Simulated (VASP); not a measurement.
Runs of VASP 6.6.1 on MgO2. Symmetry: Pa-3, No. 205, cubic system. Conventional cell: a = 4.829 Å, b = 4.829 Å, c = 4.829 Å, α = 90.00°, β = 90.00°, γ = 90.00°. Around Mg (site symmetry -3) lie 6 O at 2.07 Å. O (site symmetry 3) is surrounded by 1 O at 1.50 Å. The cell is a database's computed one.

```csv
task,level,cell,cutoff (eV),smearing,gap on the mesh (eV),pressure (GPa),largest force (eV/Å)
band structure,AM05,as given,520,fermi-dirac 0.05 eV,3.88,(b),(a)
band structure,PW91,as given,520,fermi-dirac 0.05 eV,3.96,-,-
relaxation of cell and atoms,revPBE,relaxed,600,fermi-dirac 0.05 eV,3.79,0.1,-
single point,PBE,as given,520,gaussian 0.011 eV,3.95,5.3,0.09
band structure,BLYP,as given,520,fermi-dirac 0.05 eV,4.06,9.0,0.55
```

Alike in all rows: potentials or basis VASP PAW PBE potentials, release 64 (Mg, O); no spin polarisation; k mesh 6 × 6 × 6.

Estimate the missing entries.

(a) 0.33; (b) 1.1.

Caveats: the PAW data sets were made with another functional, which shifts forces and pressure a little (some runs).

A k mesh can miss the band edges.

Wall time of the runs with 12 atoms in the input: PBE single point, 2.2 min; BLYP band structure, 6.7 min; AM05 band structure, 7.6 min; PW91 band structure, 7.7 min; revPBE cell relaxation, 11 min. They ran on one MPI rank of AMD EPYC 7R43 (Zen 3). This isn't a like-for-like benchmark. The hosts were shared with other jobs, which can slow a run.
